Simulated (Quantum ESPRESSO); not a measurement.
# AlP (F-43m) in Quantum ESPRESSO: a series of runs, part 2 of 3

Quantum ESPRESSO 7.5. Earlier steps stand in the parts before.

**4. Dielectric tensor, PBE**

pw.in reads:

```
&CONTROL
  calculation = 'scf'
  prefix = 'pwscf'
  outdir = './tmp'
  pseudo_dir = './pseudo'
  tprnfor = .true.
  tstress = .true.
  disk_io = 'low'
/
&SYSTEM
  ibrav = 0
  nat = 2
  ntyp = 2
  ecutwfc = 45
  ecutrho = 360
  nbnd = 9
  occupations = 'smearing'
  smearing = 'fd'
  degauss = 0.00367493
/
&ELECTRONS
  conv_thr = 4d-10
  electron_maxstep = 120
  mixing_beta = 0.5
/
ATOMIC_SPECIES
P     30.9738 p_pbe_v1.5.uspp.F.UPF
Al    26.9815 al_pbe_v1.uspp.F.UPF
CELL_PARAMETERS angstrom
   0.0000000000    2.7255000000    2.7255000000
   2.7255000000    0.0000000000    2.7255000000
   2.7255000000    2.7255000000    0.0000000000
ATOMIC_POSITIONS angstrom
P      4.0882500000    4.0882500000    4.0882500000
Al     0.0000000000    0.0000000000    0.0000000000
K_POINTS automatic
6 6 6 0 0 0
```

scf2.in reads:

```
&CONTROL
  calculation = 'scf'
  prefix = 'pwscf'
  outdir = './tmp'
  pseudo_dir = './pseudo'
  tprnfor = .true.
  tstress = .true.
  disk_io = 'low'
/
&SYSTEM
  ibrav = 0
  nat = 2
  ntyp = 2
  ecutwfc = 45
  ecutrho = 360
  nbnd = 9
  occupations = 'fixed'
/
&ELECTRONS
  conv_thr = 1d-13
  electron_maxstep = 120
  mixing_beta = 0.5
  startingpot = 'file'
  startingwfc = 'file'
/
ATOMIC_SPECIES
P     30.9738 p_pbe_v1.5.uspp.F.UPF
Al    26.9815 al_pbe_v1.uspp.F.UPF
CELL_PARAMETERS angstrom
   0.0000000000    2.7255000000    2.7255000000
   2.7255000000    0.0000000000    2.7255000000
   2.7255000000    2.7255000000    0.0000000000
ATOMIC_POSITIONS angstrom
P      4.0882500000    4.0882500000    4.0882500000
Al     0.0000000000    0.0000000000    0.0000000000
K_POINTS automatic
6 6 6 0 0 0
```

ph.in reads:

```
dielectric of AlP
&INPUTPH
  prefix = 'pwscf'
  outdir = './tmp'
  tr2_ph = 1d-18
  fildyn = 'dyn'
  niter_ph = 90
  alpha_mix(1) = 0.7
  epsil = .true.
  trans = .false.
  zeu = .true.
/
0.0000000000 0.0000000000 0.0000000000
```

Potentials or basis: GBRV 1.5 PBE.

Launch:

```
$ OMP_NUM_THREADS=1 pw.x -in pw.in > pw.out
$ OMP_NUM_THREADS=1 pw.x -in scf2.in > scf2.out
$ OMP_NUM_THREADS=1 ph.x -in ph.in > ph.out
```

pw.out:

```text
This program is part of the open-source Quantum ESPRESSO suite
     for quantum simulation of materials; please cite
[... 9 lines left out ...]
     --------------------
     sticks:   dense  smooth     PW     G-vecs:    dense   smooth      PW
     Sum        1303     661    199                31283    11113    1917

     Using Slab Decomposition

     bravais-lattice index     =            0
     lattice parameter (alat)  =       7.2838  a.u.
     unit-cell volume          =     273.2531 (a.u.)^3
     number of atoms/cell      =            2
     number of atomic types    =            2
     number of electrons       =         8.00
     number of Kohn-Sham states=            9
     kinetic-energy cutoff     =      45.0000  Ry
     charge density cutoff     =     360.0000  Ry
     scf convergence threshold =      4.0E-10
     mixing beta               =       0.5000
     number of iterations used =            8  plain     mixing
     Exchange-correlation= SLA  PW   PBE  PBE
                           (   1   4   3   4   0   0   0)

     celldm(1)=   7.283834  celldm(2)=   0.000000  celldm(3)=   0.000000
     celldm(4)=   0.000000  celldm(5)=   0.000000  celldm(6)=   0.000000

     crystal axes: (cart. coord. in units of alat)
               a(1) = (   0.000000   0.707107   0.707107 )
               a(2) = (   0.707107   0.000000   0.707107 )
               a(3) = (   0.707107   0.707107   0.000000 )

     reciprocal axes: (cart. coord. in units 2 pi/alat)
               b(1) = ( -0.707107  0.707107  0.707107 )
               b(2) = (  0.707107 -0.707107  0.707107 )
               b(3) = (  0.707107  0.707107 -0.707107 )

     PseudoPot. # 1 for P  read from file:
     p_pbe_v1.5.uspp.F.UPF
     Pseudo is Ultrasoft + core correction, Zval =  5.0
     Generated by new atomic code, or converted to UPF format
     Using radial grid of  903 points,  6 beta functions with:
                l(1) =   0
                l(2) =   0
                l(3) =   1
                l(4) =   1
                l(5) =   2
                l(6) =   2
     Q(r) pseudized with  8 coefficients,  rinner =    1.300   1.300   1.300
                                                       1.300   1.300

     PseudoPot. # 2 for Al read from file:
     al_pbe_v1.uspp.F.UPF
     Pseudo is Ultrasoft + core correction, Zval =  3.0
     Generated by new atomic code, or converted to UPF format
     Using radial grid of  893 points,  3 beta functions with:
                l(1) =   0
                l(2) =   1
                l(3) =   2
     Q(r) pseudized with  8 coefficients,  rinner =    0.900   0.900   0.900
                                                       0.900   0.900

     atomic species   valence    mass     pseudopotential
     P                 5.00    30.97380     P ( 1.00)
     Al                3.00    26.98150     Al( 1.00)

     24 Sym. Ops. (no inversion) found

   Cartesian axes

     site n.     atom                  positions (alat units)
         1        P      tau(   1) = (   1.0606602   1.0606602   1.0606602  )
         2        Al     tau(   2) = (   0.0000000   0.0000000   0.0000000  )

     number of k points=    16  Fermi-Dirac smearing, width (Ry)=  0.0037
                       cart. coord. in units 2pi/alat
        k(    1) = (   0.0000000   0.0000000   0.0000000), wk =   0.0092593
        k(    2) = (   0.1178511   0.1178511  -0.1178511), wk =   0.0740741
        k(    3) = (   0.2357023   0.2357023  -0.2357023), wk =   0.0740741
        k(    4) = (  -0.3535534  -0.3535534   0.3535534), wk =   0.0370370
        k(    5) = (   0.2357023   0.0000000  -0.0000000), wk =   0.0555556
        k(    6) = (   0.3535534   0.1178511  -0.1178511), wk =   0.2222222
[... 8 lines left out ...]
        k(   15) = (  -0.1178511  -0.3535534   0.5892557), wk =   0.2222222
        k(   16) = (  -0.7071068   0.2357023   0.0000000), wk =   0.1111111

     Dense  grid:    31283 G-vectors     FFT dimensions: (  45,  45,  45)

     Smooth grid:    11113 G-vectors     FFT dimensions: (  32,  32,  32)

     Initial potential from superposition of free atoms

     starting charge       7.9974, renormalised to       8.0000
     Starting wfcs are    8 randomized atomic wfcs +    1 random wfcs

     Self-consistent Calculation

     iteration #  1     ecut=    45.00 Ry     beta= 0.50
     Davidson diagonalization with overlap
     ethr =  1.00E-02,  avg # of iterations =  5.7

     total energy              =     -22.30312322 Ry
     estimated scf accuracy    <       0.09435712 Ry
[... 43 lines left out ...]
     iteration #  8     ecut=    45.00 Ry     beta= 0.50
     Davidson diagonalization with overlap
     ethr =  2.77E-11,  avg # of iterations =  2.6

     End of self-consistent calculation

          k = 0.0000 0.0000 0.0000 (  1411 PWs)   bands (ev):

    -6.4933   5.0663   5.0663   5.0663   8.3801   9.6088   9.6088   9.6088
    13.8895

          k = 0.1179 0.1179-0.1179 (  1399 PWs)   bands (ev):
[... 31 lines left out ...]
    -4.8897   0.2513   2.8165   4.2291   8.8016  10.1868  10.7072  12.7943
    13.5695

          k = 0.0000-0.2357 0.2357 (  1380 PWs)   bands (ev):

    -5.7096   2.0009   3.4207   4.7523   9.4030  10.1044  10.3640  11.2356
    12.2668

          k = 0.4714 0.0000-0.0000 (  1379 PWs)   bands (ev):
[... 11 lines left out ...]
    -4.2913   0.1331   1.5023   3.5757   7.8888  11.4652  12.6416  12.8592
    13.9957

          k =-0.7071 0.0000 0.0000 (  1362 PWs)   bands (ev):

    -4.1245  -0.2805   2.9331   2.9331   6.6359   7.5228  16.1325  16.1325
    17.1200

          k =-0.2357-0.4714 0.7071 (  1392 PWs)   bands (ev):
[... 6 lines left out ...]
    -4.2904   0.0367   1.9071   3.0577   9.1177  10.0325  11.9457  12.7176
    13.9439

          k =-0.7071 0.2357 0.0000 (  1396 PWs)   bands (ev):

    -4.0861  -0.0132   2.1272   2.3643   8.3838   9.3687  12.7227  13.0542
    16.3260

     the Fermi energy is     5.8527 ev

!    total energy              =     -22.31651717 Ry
     estimated scf accuracy    <          1.7E-11 Ry
     smearing contrib. (-TS)   =      -0.00000000 Ry
     internal energy E=F+TS    =     -22.31651717 Ry

     The total energy is F=E-TS. E is the sum of the following terms:
     one-electron contribution =       3.55714032 Ry
     hartree contribution      =       1.85076022 Ry
     xc contribution           =     -10.25570719 Ry
     ewald contribution        =     -17.46871052 Ry

     convergence has been achieved in   8 iterations

     Forces acting on atoms (cartesian axes, Ry/au):

     atom    1 type  1   force =     0.00000000   -0.00000000   -0.00000000
     atom    2 type  2   force =     0.00000000   -0.00000000   -0.00000000

     Total force =     0.000000     Total SCF correction =     0.000000

     Computing stress (Cartesian axis) and pressure

          total   stress  (Ry/bohr**3)                   (kbar)     P=       26.63
   0.00018104   0.00000000   0.00000000           26.63        0.00        0.00
   0.00000000   0.00018104  -0.00000000            0.00       26.63       -0.00
   0.00000000  -0.00000000   0.00018104            0.00       -0.00       26.63

=------------------------------------------------------------------------------=
   JOB DONE.
=------------------------------------------------------------------------------=
```

scf2.out:

```text
This program is part of the open-source Quantum ESPRESSO suite
     for quantum simulation of materials; please cite
[... 9 lines left out ...]
     --------------------
     sticks:   dense  smooth     PW     G-vecs:    dense   smooth      PW
     Sum        1303     661    199                31283    11113    1917
[... 219 lines left out ...]
   0.00018105   0.00000000   0.00000000           26.63        0.00        0.00
   0.00000000   0.00018105  -0.00000000            0.00       26.63       -0.00
  -0.00000000  -0.00000000   0.00018105           -0.00       -0.00       26.63

=------------------------------------------------------------------------------=
   JOB DONE.
=------------------------------------------------------------------------------=
```

ph.out:

```text
This program is part of the open-source Quantum ESPRESSO suite
     for quantum simulation of materials; please cite
         "P. Giannozzi et al., J. Phys.:Condens. Matter 21 395502 (2009);
         "P. Giannozzi et al., J. Phys.:Condens. Matter 29 465901 (2017);
         "P. Giannozzi et al., J. Chem. Phys. 152 154105 (2020);
     in publications or presentations arising from this work. More details at

     IMPORTANT: XC functional enforced from input :
[... 177 lines left out ...]
      E*z (       -0.00000       -0.00000        2.29786 )

     INITIALIZATION:

     DIELECTRIC CONSTANT AND EFFECTIVE CHARGES:

      Additional routines

=------------------------------------------------------------------------------=
   JOB DONE.
=------------------------------------------------------------------------------=
```

Wall time 73 s (1 thread of Intel Xeon at 2.50GHz (Skylake/Cascade Lake), shared host); peak memory 0.16 GiB.

What came out:

```yaml
Free_energy: -303.6317 eV
Pressure: 2.7 GPa
Band_gap_on_the_k_mesh: 1.57 eV, indirect (least direct gap 3.31 eV)
Electronic_dielectric_tensor_diagonal: 8.97
Born_charges_mean_of_the_diagonal: P -2.41; Al +2.19 e
```

Electronic dielectric tensor:
```
8.97 0.00 0.00
0.00 8.97 0.00
0.00 0.00 8.97
```

Born effective charge tensors (e):
atom 1, P
```
-2.41  0.00  0.00
 0.00 -2.41  0.00
 0.00  0.00 -2.41
```
atom 2, Al
```
2.19 0.00 0.00
0.00 2.19 0.00
0.00 0.00 2.19
```

Caveat: the mesh is thin for the dielectric tensor, Born charges and intensities, which usually come out too large; on a mesh that holds Γ this program's dielectric tensor can be off by some percent beyond the error of the mesh; the Born charges break their sum rule by 0.22 e, a sign of too thin a mesh.

**5. Dielectric tensor, PBE**

pw.in, as its differences from that of step 4:

```diff
@@ -36,2 +36,2 @@
 K_POINTS automatic
-6 6 6 0 0 0
+8 8 8 0 0 0
```

scf2.in, as its differences from that of step 4:

```diff
@@ -36,2 +36,2 @@
 K_POINTS automatic
-6 6 6 0 0 0
+8 8 8 0 0 0
```

ph.in is that of step 4.

Potentials or basis: GBRV 1.5 PBE.

Launch:

```
$ OMP_NUM_THREADS=1 pw.x -in pw.in > pw.out
$ OMP_NUM_THREADS=1 pw.x -in scf2.in > scf2.out
$ OMP_NUM_THREADS=1 ph.x -in ph.in > ph.out
```

pw.out:

```text
This program is part of the open-source Quantum ESPRESSO suite
     for quantum simulation of materials; please cite
[... 9 lines left out ...]
     --------------------
     sticks:   dense  smooth     PW     G-vecs:    dense   smooth      PW
     Sum        1303     661    199                31283    11113    1917

     Using Slab Decomposition

     bravais-lattice index     =            0
     lattice parameter (alat)  =       7.2838  a.u.
     unit-cell volume          =     273.2531 (a.u.)^3
     number of atoms/cell      =            2
     number of atomic types    =            2
     number of electrons       =         8.00
     number of Kohn-Sham states=            9
     kinetic-energy cutoff     =      45.0000  Ry
     charge density cutoff     =     360.0000  Ry
     scf convergence threshold =      4.0E-10
     mixing beta               =       0.5000
     number of iterations used =            8  plain     mixing
     Exchange-correlation= SLA  PW   PBE  PBE
                           (   1   4   3   4   0   0   0)

     celldm(1)=   7.283834  celldm(2)=   0.000000  celldm(3)=   0.000000
     celldm(4)=   0.000000  celldm(5)=   0.000000  celldm(6)=   0.000000

     crystal axes: (cart. coord. in units of alat)
               a(1) = (   0.000000   0.707107   0.707107 )
               a(2) = (   0.707107   0.000000   0.707107 )
               a(3) = (   0.707107   0.707107   0.000000 )

     reciprocal axes: (cart. coord. in units 2 pi/alat)
               b(1) = ( -0.707107  0.707107  0.707107 )
               b(2) = (  0.707107 -0.707107  0.707107 )
               b(3) = (  0.707107  0.707107 -0.707107 )

     PseudoPot. # 1 for P  read from file:
     p_pbe_v1.5.uspp.F.UPF
     Pseudo is Ultrasoft + core correction, Zval =  5.0
     Generated by new atomic code, or converted to UPF format
     Using radial grid of  903 points,  6 beta functions with:
                l(1) =   0
                l(2) =   0
                l(3) =   1
                l(4) =   1
                l(5) =   2
                l(6) =   2
     Q(r) pseudized with  8 coefficients,  rinner =    1.300   1.300   1.300
                                                       1.300   1.300

     PseudoPot. # 2 for Al read from file:
     al_pbe_v1.uspp.F.UPF
     Pseudo is Ultrasoft + core correction, Zval =  3.0
     Generated by new atomic code, or converted to UPF format
     Using radial grid of  893 points,  3 beta functions with:
                l(1) =   0
                l(2) =   1
                l(3) =   2
     Q(r) pseudized with  8 coefficients,  rinner =    0.900   0.900   0.900
                                                       0.900   0.900

     atomic species   valence    mass     pseudopotential
     P                 5.00    30.97380     P ( 1.00)
     Al                3.00    26.98150     Al( 1.00)

     24 Sym. Ops. (no inversion) found

   Cartesian axes

     site n.     atom                  positions (alat units)
         1        P      tau(   1) = (   1.0606602   1.0606602   1.0606602  )
         2        Al     tau(   2) = (   0.0000000   0.0000000   0.0000000  )

     number of k points=    29  Fermi-Dirac smearing, width (Ry)=  0.0037
                       cart. coord. in units 2pi/alat
        k(    1) = (   0.0000000   0.0000000   0.0000000), wk =   0.0039062
        k(    2) = (   0.0883883   0.0883883  -0.0883883), wk =   0.0312500
        k(    3) = (   0.1767767   0.1767767  -0.1767767), wk =   0.0312500
        k(    4) = (   0.2651650   0.2651650  -0.2651650), wk =   0.0312500
        k(    5) = (  -0.3535534  -0.3535534   0.3535534), wk =   0.0156250
        k(    6) = (   0.1767767   0.0000000   0.0000000), wk =   0.0234375
[... 21 lines left out ...]
        k(   28) = (  -0.7071068   0.1767767  -0.0000000), wk =   0.0468750
        k(   29) = (  -0.7071068   0.3535534   0.0000000), wk =   0.0234375

     Dense  grid:    31283 G-vectors     FFT dimensions: (  45,  45,  45)

     Smooth grid:    11113 G-vectors     FFT dimensions: (  32,  32,  32)

     Initial potential from superposition of free atoms

     starting charge       7.9974, renormalised to       8.0000
     Starting wfcs are    8 randomized atomic wfcs +    1 random wfcs

     Self-consistent Calculation

     iteration #  1     ecut=    45.00 Ry     beta= 0.50
     Davidson diagonalization with overlap
     ethr =  1.00E-02,  avg # of iterations =  5.9

     total energy              =     -22.30388041 Ry
     estimated scf accuracy    <       0.09389422 Ry
[... 43 lines left out ...]
     iteration #  8     ecut=    45.00 Ry     beta= 0.50
     Davidson diagonalization with overlap
     ethr =  3.05E-11,  avg # of iterations =  2.4

     End of self-consistent calculation

          k = 0.0000 0.0000 0.0000 (  1411 PWs)   bands (ev):

    -6.4972   5.0618   5.0618   5.0618   8.3763   9.6072   9.6072   9.6072
    13.8875
[... 93 lines left out ...]
    -4.1600   0.0014   1.6059   3.3043   7.4917  10.1738  13.5242  13.7905
    14.4304

          k =-0.7071 0.0000 0.0000 (  1362 PWs)   bands (ev):

    -4.1297  -0.2830   2.9297   2.9297   6.6343   7.5208  16.1298  16.1299
    17.1151

          k = 0.3536 0.1768 0.0000 (  1389 PWs)   bands (ev):
[... 26 lines left out ...]
    -4.3462   0.2101   1.6896   3.2052   8.9155  10.6939  11.2929  13.0216
    14.1479

          k =-0.7071 0.1768-0.0000 (  1390 PWs)   bands (ev):

    -4.1043  -0.1174   2.3825   2.5263   7.7169   8.6420  13.7195  14.0695
    16.2957

          k =-0.7071 0.3536 0.0000 (  1384 PWs)   bands (ev):

    -4.0783   0.1072   1.8597   2.2120   9.3935  10.9903  11.2001  11.4433
    16.3544

     the Fermi energy is     5.8572 ev

!    total energy              =     -22.31708437 Ry
     estimated scf accuracy    <          3.4E-11 Ry
     smearing contrib. (-TS)   =      -0.00000000 Ry
     internal energy E=F+TS    =     -22.31708437 Ry

     The total energy is F=E-TS. E is the sum of the following terms:
     one-electron contribution =       3.55805978 Ry
     hartree contribution      =       1.84834761 Ry
     xc contribution           =     -10.25478124 Ry
     ewald contribution        =     -17.46871052 Ry

     convergence has been achieved in   8 iterations

     Forces acting on atoms (cartesian axes, Ry/au):

     atom    1 type  1   force =     0.00000000    0.00000000    0.00000000
     atom    2 type  2   force =    -0.00000000   -0.00000000    0.00000000

     Total force =     0.000000     Total SCF correction =     0.000000

     Computing stress (Cartesian axis) and pressure

          total   stress  (Ry/bohr**3)                   (kbar)     P=       26.27
   0.00017855   0.00000000   0.00000000           26.27        0.00        0.00
   0.00000000   0.00017855   0.00000000            0.00       26.27        0.00
   0.00000000   0.00000000   0.00017855            0.00        0.00       26.27

=------------------------------------------------------------------------------=
   JOB DONE.
=------------------------------------------------------------------------------=
```

It took 91 s on 1 thread of Intel Xeon at 2.50GHz (Skylake/Cascade Lake), shared host; peak memory 0.16 GiB.

What came out:

```
Free energy                             : -303.6394 eV
Pressure                                : 2.6 GPa
Band gap on the k mesh                  : 1.57 eV, indirect (least direct gap 3.31 eV)
Electronic dielectric tensor (diagonal) : 8.32
Born charges (mean of the diagonal)     : P -2.26; Al +2.22 e
```

Electronic dielectric tensor:
```
8.32 0.00 0.00
0.00 8.32 0.00
0.00 0.00 8.32
```

Born effective charge tensors (e):
atom 1, P
```
-2.26  0.00  0.00
 0.00 -2.26  0.00
 0.00  0.00 -2.26
```
atom 2, Al
```
2.22 0.00 0.00
0.00 2.22 0.00
0.00 0.00 2.22
```

Caveat: on a mesh that holds Γ this program's dielectric tensor can be off by some percent beyond the error of the mesh.

[end of part 2 of 3]
